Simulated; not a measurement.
# Trial inputs on Na

The reference input for the program (plane-wave DFT with PAW):

```yaml
crystal:
  lattice:
    - [-1.88829108, 1.88829108, 2.63727668]
    - [1.88829108, -1.88829108, 2.63727668]
    - [1.88829108, 1.88829108, -2.63727668]
  atoms:
    - { symbol: Na, position: [0.0, 0.0, 0.0] }
basis:
  ecutwfc: 420
kpoints:
  mp_grid: { grid: [6, 6, 6] }
hamiltonian:
  xc: pbe
scf:
  occupations: { method: gaussian, width: 0.1 }
output:
  forces: true
  stress: true
  eigenvalues: true
```

Command:

```bash
dft run input.yaml --threads 1 --pin off --max-ram 1331MiB --backend cpu --events-out ev --progress --plain --runs-dir out
```

The run converges in 6 SCF iterations on 30 irreducible k-points: pressure -0.08 GPa, no gap.

Settings here are deliberately varied, not converged. Each trial's input is given as a difference from the reference's; energies are extrapolated to zero smearing where there is one, and pressure is positive in compression. Charged cells sit in a uniform background, and their pressures hang on that convention.

Trial 1:

```diff
 basis:
+  ecutrho_ratio: 4
 kpoints:
-  mp_grid: { grid: [6, 6, 6] }
+  mp_grid: { grid: [1, 1, 2], shift: [0.5, 0.5, 0.5] }
 hamiltonian:
+  dispersion: d3bj
 scf:
+  max_iter: 40
```

The run converges in 7 SCF iterations on 1 irreducible k-point: pressure 8.99 GPa, no gap. It warns that the mesh lowers the symmetry.

Trial 2:

```diff
 crystal:
+  symmetry: { time_reversal: false }
 kpoints:
-  mp_grid: { grid: [6, 6, 6] }
+  mp_grid: { kspacing: 1.4 }
+  band_path: { path: [VBM, CBM], npoints: 5 }
```

The program refuses the input:

```text
Error: inconsistent input (crystal.symmetry.time_reversal, crystal.symmetry.detect): time_reversal: false is refused where crystal.symmetry.detect is not typed false — with detection left on, false cannot take time reversal from the run: detection, or the section that takes its place, decides whether it is kept …
```

Next try, with these keys changed back:

```diff
 crystal:
-  symmetry: { time_reversal: false }
```

The run converges in 6 SCF iterations on 4 irreducible k-points: energy 851 meV per atom above the reference, pressure 1.18 GPa, no gap.

Trial 3:

```diff
 hamiltonian:
-  xc: pbe
+  xc: pw92
```

The run converges in 6 SCF iterations on 30 irreducible k-points: pressure -0.84 GPa, no gap.

Trial 4:

```diff
+total_charge: -2
 basis:
-  ecutwfc: 420
+  ecutrho_ratio: 3
+  xc_grid: 2
 kpoints:
-  mp_grid: { grid: [6, 6, 6] }
+  mp_grid: { grid: [2, 2, 6] }
 hamiltonian:
-  xc: pbe
+  xc: r2scan
```

The run converges in 9 SCF iterations on 10 irreducible k-points: at 500 eV, the cutoff that these potentials take when none is typed, pressure -9.91 GPa (with the neutralising background of the charged cell), no gap. It warns that the density cutoff lies under the recommended one; that the mesh lowers the symmetry.

Trial 5:

```diff
 kpoints:
-  mp_grid: { grid: [6, 6, 6] }
+  mp_grid: { kspacing: 0.73 }
 scf:
-  occupations: { method: gaussian, width: 0.1 }
+  occupations: { method: fermi_dirac, width: 0.014 }
+  mixing: { ndim: 4 }
+  max_iter: 68
```

The run converges in 6 SCF iterations on 13 irreducible k-points: energy 96.2 meV per atom above the reference, pressure 0.15 GPa, no gap.

Trial 6 (volume scaled):

```diff
 crystal:
   lattice:
-    - [-1.88829108, 1.88829108, 2.63727668]
-    - [1.88829108, -1.88829108, 2.63727668]
-    - [1.88829108, 1.88829108, -2.63727668]
+    - [-1.7908200661, 1.7908200661, 2.5011440494]
+    - [1.7908200661, -1.7908200661, 2.5011440494]
+    - [1.7908200661, 1.7908200661, -2.5011440494]
 basis:
-  ecutwfc: 420
+  ecutwfc: "14 Ha"
 scf:
-  occupations: { method: gaussian, width: 0.1 }
+  occupations: { method: gaussian }
+  convergence: { dr2_threshold: "1e-11 eV" }
```

The run converges in 6 SCF iterations on 30 irreducible k-points: energy 21.2 meV per atom above the reference, pressure 1.49 GPa, no gap. It warns that the cutoff lies under the recommended one, 420 eV for these potentials.

Trial 7 (the one atom moved, which only shifts the crystal as a whole):

```diff
 crystal:
   atoms:
-    - { symbol: Na, position: [0.0, 0.0, 0.0] }
+    - { symbol: Na, position: [0.271, 0.794, 0.513], spin: 8.0 }
 kpoints:
-  mp_grid: { grid: [6, 6, 6] }
+  mp_grid: { kspacing: 0.5 }
 hamiltonian:
-  xc: pbe
+  xc: lda
+  dispersion: d3bj
 scf:
+  lower_state_search: "off"
+  max_iter: 58
 output:
+  populations: true
+magnetization:
+  spin_polarized: true
```

The run converges in 13 SCF iterations on 18 irreducible k-points: pressure -1.61 GPa, no gap, cell moment 0.00 μB. It warns that the dispersion damping is borrowed from another functional; that the starting moments were lost.

Trial 8:

```diff
 basis:
-  ecutwfc: 420
+  ecutwfc: 500
 hamiltonian:
-  xc: pbe
+  xc: r2scan
```

The run converges in 6 SCF iterations on 30 irreducible k-points: pressure 0.06 GPa, no gap.

Trial 9:

```diff
 crystal:
+  symmetry: { tolerance: 0.001 }
 basis:
-  ecutwfc: 420
+  ecutwfc: 160
 kpoints:
+  band_path: { path: [[0, 0, 0], [0.5, 0, 0], [0.5, 0.5, 0.5]], npoints: 4 }
```

The run converges in 6 SCF iterations on 30 irreducible k-points: energy 12.68 eV per atom above the reference, pressure -1.60 GPa (unreliable at so low a cutoff), no gap. It warns that the cutoff lies under the recommended one, 420 eV for these potentials.

Trial 10:

```diff
 scf:
-  occupations: { method: gaussian, width: 0.1 }
+  occupations: { method: gaussian, width: "0.02 Ry" }
```

The run converges in 6 SCF iterations on 30 irreducible k-points: energy 2.13 meV per atom below the reference, pressure -0.07 GPa, no gap.

Wall-clock times, where recorded: PBE+D3(BJ) single point, 1.8 s; PBE single point (6 runs), 2 to 9.7 s each; LDA single point, 3.3 s; r2SCAN single point (2 runs), 4.5 to 7.2 s each; LDA+D3(BJ) single point, 7 s. They ran on one thread (processor not recorded). This isn't a like-for-like benchmark. The program was a development build.
